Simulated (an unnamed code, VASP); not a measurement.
# Cross-check of Ti2AlC between VASP and the unnamed code

Wanted: the spread between two codes on one cell, functional and k mesh. The cell is taken from a series of runs on this material, whose earlier steps may have relaxed, scaled, displaced or heated it; both programs get it as it stands.

Method: plane waves, with VASP 6.6.1 beside it; r2SCAN, in the unnamed code.

### 1. Starting point

The structure is hexagonal, space group P6_3/mmc (No. 194). The conventional cell has a = 3.057 Å, b = 3.057 Å, c = 13.686 Å, α = 90.00°, β = 90.00°, γ = 120.00°. Nearest to Ti lie 3 C at 2.11 Å and 3 Al at 2.88 Å and 3 Ti at 2.90 Å. Al has 6 Ti at 2.88 Å and 6 Al at 3.06 Å nearest. C has 6 Ti at 2.11 Å nearest. Farther neighbours are not listed.

### 2. The unnamed code: relaxation of cell and atoms, r2SCAN

The unnamed code runs on its default PAW (the set named soft_2) files.

The relaxed volume is the usual yardstick between codes: in a stiff, nearly cubic crystal its relative difference is about their pressure difference at one cell divided by the bulk modulus.

input.yaml reads:

```yaml
crystal:
  lattice:
    - [3.0574483753, 0.0, 0.0]
    - [-1.5287241876, 2.6478279638, 0.0]
    - [0.0, 0.0, 13.68598019]
  atoms:
    - { symbol: Ti, position: [0.33333333, 0.66666667, 0.08401311] }
    - { symbol: Ti, position: [0.66666667, 0.33333333, 0.58401311] }
    - { symbol: Ti, position: [0.66666667, 0.33333333, 0.91598689] }
    - { symbol: Ti, position: [0.33333333, 0.66666667, 0.41598689] }
    - { symbol: Al, position: [0.33333333, 0.66666667, 0.75] }
    - { symbol: Al, position: [0.66666667, 0.33333333, 0.25] }
    - { symbol: C, position: [0.0, 0.0, 0.0] }
    - { symbol: C, position: [0.0, 0.0, 0.5] }
kpoints:
  mp_grid: { grid: [15, 15, 4] }
hamiltonian:
  xc: r2scan
scf:
  occupations: { method: methfessel_paxton, width: 0.25 }
output:
  forces: true
  stress: true
  eigenvalues: true
relax:
  adjacent_minimum: "off"
  f_tol: 0.005
  max_steps: 60
  cell: { stress_tol: 0.03 }
```

Run with:

```console
$ dft run input.yaml --threads 4 --pin off --max-ram 16384MiB --backend cpu --events-out ev --progress --plain --runs-dir out
```

Numbers of over 12 decimals in the logs are rounded to 6 here.

The log of the run:

```text
Engine: dft, aarch64-unknown-linux-gnu
Pseudopotentials: kind: paw
Pseudopotential: Ti, paw, valence charge 12, recommended cutoff 500 eV (meta_gga), Ti.paw
Pseudopotential: Al, paw, valence charge 3, recommended cutoff 500 eV (meta_gga), Al.paw
Pseudopotential: C, paw, valence charge 4, recommended cutoff 500 eV (meta_gga), C.paw
Functional definition: r2SCAN
  parameter k0 = 0.174
  parameter k1 = 0.065
  parameter a1 = 4.9479
  exchange = r2scan_x(k0 = k0, k1 = k1, a1 = a1)
  correlation = r2scan_c
Crystal: 8 atoms, lattice volume = 110.796 Å³
Basis set: ecut = 500 eV, 2821 PW (Γ), exchange–correlation on 96×96×400 points (64 copies of the dense FFT grid, shifted against one another)
Bands: 39, of which v1, the nominal top of the filled ones, is band 31 counted from 1 (30 counted from 0)
Symmetry: 24 space group operations
Space group: P63/mmc (ITA 194), of the structure as read, at distance tolerance 4.8e-5 Å
k-points: 81 of 900
Non-local potential: Ti, projectors of the file, l = 0: 3, l = 1: 2, l = 2: 3, l = 3: 1
Non-local potential: Al, projectors of the file, l = 0: 2, l = 1: 2, l = 2: 1
Non-local potential: C, projectors of the file, l = 0: 2, l = 1: 2, l = 2: 1
PAW form: soft (Blöchl's): semilocal exchange-correlation on the pseudo side does not see the compensation charge
PAW frozen core: Ti, regenerated for the run's functional (the file was generated under x = pbe(κ = 0.804, μ = 0.219515), c = pbe(β = 0.066725))
PAW frozen core: Al, regenerated for the run's functional (the file was generated under x = pbe(κ = 0.804, μ = 0.219515), c = pbe(β = 0.066725))
PAW frozen core: C, regenerated for the run's functional (the file was generated under x = pbe(κ = 0.804, μ = 0.219515), c = pbe(β = 0.066725))
PAW one-centre angular grid: Ti, 590 points (default); XC on 160 Gauss nodes
PAW one-centre angular grid: Al, 302 points (default); XC on 160 Gauss nodes
PAW one-centre angular grid: C, 302 points (default); XC on 239 of its mesh's 2573 points in the sphere
Initial density: superposition of atomic densities (neutral atoms: chi_scale 0, normalization atom), corrected by the library's trained network
Initial wavefunctions: pseudopotential atomic-orbital guess
Functional: x = r2scan, c = r2scan; τ floored in thin density (d = 2e-4 eV/Å³)
SCF iter   1: F=—  HF=-11607.926323 eV  |F-HF|=—  |Δ(HF+E_count)|=         —  Δρ=1.66e-2  dr2=3.77e-1  dr2_τ=3.52e-1  ethr=1.77e-3  ⟨swp⟩=5.4  Hψ=12731  notcnv=0
preconditioner: auto → Kerker (q_TF=auto, 2.477 Å⁻¹)  [metal: Δε(μ)=0.014 eV  Ē_g=5.962 eV  σ=0.250 eV  W_gap=0.05  n_scr=28 (ndim 8)  ℏωp=19.3 eV  f_vac=0.000  D(μ)=2.26/eV (n_scr^D=8)]
SCF iter   2: F=—  HF=-11608.033072 eV  |F-HF|=—  |Δ(HF+E_count)|=   1.07e-1  S|Δr|=    0.00e0  Δρ=4.17e-3  dr2=1.76e-2  dr2_τ=6.19e-3  ethr=6.08e-4  ⟨swp⟩=3.0  Hψ=6839  notcnv=0  defer=128
SCF iter   3: F=—  HF=-11608.036339 eV  |F-HF|=—  |Δ(HF+E_count)|=   3.27e-3  S|Δr|=    0.00e0  Δρ=2.42e-3  dr2=6.07e-3  dr2_τ=3.40e-4  ethr=2.83e-5  ⟨swp⟩=1.6  Hψ=3194  notcnv=0  defer=128
SCF iter   4: F=—  HF=-11608.038429 eV  |F-HF|=—  |Δ(HF+E_count)|=   2.09e-3  S|Δr|=    0.00e0  Δρ=4.64e-4  dr2=3.76e-4  dr2_τ=1.44e-5  ethr=9.79e-6  ⟨swp⟩=2.1  Hψ=4237  notcnv=0  defer=128
SCF iter   5: F=—  HF=-11608.038428 eV  |F-HF|=—  |Δ(HF+E_count)|=   9.66e-7  S|Δr|=    0.00e0  Δρ=1.19e-4  dr2=4.44e-5  dr2_τ=5.09e-6  ethr=6.06e-7  ⟨swp⟩=2.0  Hψ=4218  notcnv=0  defer=128
SCF iter   6: F=—  HF=-11608.038425 eV  |F-HF|=—  |Δ(HF+E_count)|=   2.43e-6  S|Δr|=    0.00e0  Δρ=6.07e-5  dr2=5.86e-6  dr2_τ=1.09e-7  ethr=7.16e-8  ⟨swp⟩=2.0  Hψ=4037  notcnv=0  defer=127
SCF iter   7: F=-11608.038426 eV  HF=-11608.038426 eV  |F-HF|=1.02e-9  |Δ(HF+E_count)|=   5.32e-7  S|Δr|=    0.00e0  Δρ=7.67e-6  dr2=7.31e-8  dr2_τ=4.79e-9  ethr=1.61e-10  ⟨swp⟩=9.2  Hψ=15313  notcnv=0
SCF 1 converged in 7 iterations: F = -11608.038426 eV  dr2 = 7.31e-8
  greatest PAW one-centre occupation: 1.001 electrons in one spin orbital (limit 2), on the Ti atom at site 3 (counted from 0), in its partial waves of l = 1
relax step   1: F+E_penalty+E_count = -11608.03842585 eV  Δ(F+E_penalty+E_count) = +0.000e0 eV  max|allowed force component| = 1.412e-1 eV/Å  Δτ_max = 0.0000 Å  P = -0.312 GPa  Ω = 110.796 Å³  (7 SCF iters, dr2 threshold 1.00e-7 eV, accepted)
[...]
relax step   4: F+E_penalty+E_count = -11608.04045603 eV  Δ(F+E_penalty+E_count) = +3.474e-6 eV  max|allowed force component| = 1.392e-3 eV/Å  Δτ_max = 0.0001 Å  P = -0.002 GPa  Ω = 110.825 Å³  energy of the carried Pulay correction = -1.143e-5 eV  (5 SCF iters, dr2 threshold 3.05e-9 eV, accepted)
[...]
relax step   5: F+E_penalty+E_count = -11608.04045761 eV  Δ(F+E_penalty+E_count) = -1.583e-6 eV  max|allowed force component| = 2.185e-3 eV/Å  Δτ_max = 0.0001 Å  P = -0.008 GPa  Ω = 110.825 Å³  energy of the carried Pulay correction = -1.140e-5 eV  (5 SCF iters, dr2 threshold 2.27e-9 eV, accepted)
[...]
relax step   6: F+E_penalty+E_count = -11608.04046860 eV  Δ(F+E_penalty+E_count) = -1.099e-5 eV  max|allowed force component| = 2.197e-3 eV/Å  Δτ_max = 0.0000 Å  P = -0.008 GPa  Ω = 110.825 Å³  stress off target by 1.66e-2 GPa  SCF on the basis re-selected at this cell (its energy is not comparable with the rows above)  (5 SCF iters)
basis re-selected at this cell: Δ(F+E_penalty+E_count) = -1.099e-5 eV, ΔP = +0.000 GPa vs the last step (what re-selecting the basis moved, of the pressure what is left beyond the Pulay correction that the steps carried, after the strain that the cell walked since its last selection, with what the two solves' SCF thresholds leave and, on support functions, any second-order correction that the steps lacked; it is no m [...]
SCF converged after 5 iterations
Stability not checked: this state was not tested for a lower state beside it, because cold or Methfessel-Paxton smearing, or corrected tetrahedra, fill the levels in a way that the test cannot read (fill_not_monotonic; see scf.lower_state_search)
Free energy (F): -11608.040469 eV
Harris-Foulkes:  -11608.040469 eV  (|F-HF|=3.64e-12)
Internal energy: -11608.049032 eV  (E = F + TS)
E sigma→0 (E₀):  -11608.042610 eV
Entropy (-TS):   0.008564 eV (1.070 meV/atom)
Fermi energy:    11.610727 eV
--- Per-component energies (eV) ---
  E_band       = -691.194700
  E_kinetic    = 1318.716319
  E_local      = -5542.978342  (includes V_loc(G=0)·N_el)
  E_nonlocal   = 95.692109
  E_hartree    = 2429.254794
  E_xc         = -544.473423
  E_vxc        = -730.383752  (∫ρ·V_xc dr)
  E_paw        = -5372.318851  (= ΣΔE_a)
  E_vpaw       = -736.508733  (= ΣTr[D̂ρ^β])
  E_aug_tail   = 0.000373  (compensation charges beyond the density's cutoff)
  E_vtau       = 45.757733  (kinetic-family band-sum trace: ∫τ·v_τ [+ j·A + Jᵃ·Aᵃ] dr)
  E_ewald      = -3990.758419
  E_core_change = -1.183592  (= ΣΔE_core)
  E_smearing   = 0.008564  (= −TS)
  E_closure    = -0.000000  (closes the sum)
  Σ components = -11608.040469   (vs F -11608.040469, Δ=0.00e0)
--- Forces (eV/Å), atoms counted from 1 ---
  atom   1  Ti    -0.00000000     0.00000000    -0.00219670
  atom   2  Ti     0.00000000    -0.00000000    -0.00219670
  atom   3  Ti     0.00000000    -0.00000000     0.00219670
  atom   4  Ti    -0.00000000     0.00000000     0.00219670
  atom   5  Al    -0.00000000     0.00000000     0.00000000
  atom   6  Al     0.00000000    -0.00000000     0.00000000
  atom   7  C     -0.00000000    -0.00000000    -0.00000000
  atom   8  C      0.00000000    -0.00000000     0.00000000
  max |Σ_I F_I| component: 9.25e-17 eV/Å
--- Stress (GPa, compression-positive) ---
       -0.003811       0.000000       0.000000
        0.000000      -0.003811       0.000000
        0.000000       0.000000      -0.016622
  P = ⅓ Tr σ = -0.0081 GPa (-0.081 kbar)
--- Band table (eV; the first three rows and the last of 81) ---
  k-point 0: bands = [... 27 lower, 10.0634, 12.0445, 12.4084, 12.6417, 12.6417, 12.6613, 12.6613, 13.4686, ... 4 higher]
  k-point 1: bands = [... 27 lower, 9.9116, 12.1148, 12.3675, 12.6445, 12.6445, 12.6583, 12.6583, 13.4752, ... 4 higher]
  k-point 2: bands = [... 27 lower, 9.5511, 12.2550, 12.2550, 12.6514, 12.6514, 12.6514, 12.6514, 13.4914, ... 4 higher]
  k-point 80: bands = [... 27 lower, 9.8657, 10.2275, 10.2275, 10.7599, 10.7599, 11.9687, 11.9687, 13.5179, ... 4 higher]
--- Relaxed structure (5 steps of the walk, 5 accepted, 1 SCFs on fresh bases) ---
  F+E_penalty+E_count = -11608.04046860 eV   max|allowed force component| = 2.197e-3 eV/Å   (the final SCF, on the basis selected at the relaxed cell)
  cell:  # Å, volume = 110.8250 Å³
    - [3.055004, -2.8844430392058516e-11, 0.0]
    - [-1.527502, 2.645711, 0.0]
    - [0.0, 0.0, 13.711454]
  atoms:
    - { symbol: Ti, position: [0.333333, 0.666667, 0.083534] }
    - { symbol: Ti, position: [0.666667, 0.333333, 0.583534] }
    - { symbol: Ti, position: [0.666667, 0.333333, 0.916466] }
    - { symbol: Ti, position: [0.333333, 0.666667, 0.416466] }
    - { symbol: Al, position: [0.333333, 0.666667, 0.750000] }
    - { symbol: Al, position: [0.666667, 0.333333, 0.250000] }
    - { symbol: C, position: [0, 0, 0] }
    - { symbol: C, position: [0, 0, 0.500000] }
```

Elapsed: 64 s, on 4 threads of Arm Neoverse V1, shared host; peak memory 0.9 GiB.

[end of part 1 of 2]

[Lines on the potential files, build, host, timing and source positions are cut from VASP's logs without a mark.]

[Logs are printed without paths, hosts, clocks, repeated set-up lines and the standing remarks that a program may print on its own settings, such as how far it seeks lower states.]

[Hosts, paths, dates, database ids (printed as entryN), source tags and the programs' standing remarks are cut or masked in the printed files.]

[VASP runs that did not converge can be left out without a line of their own.]
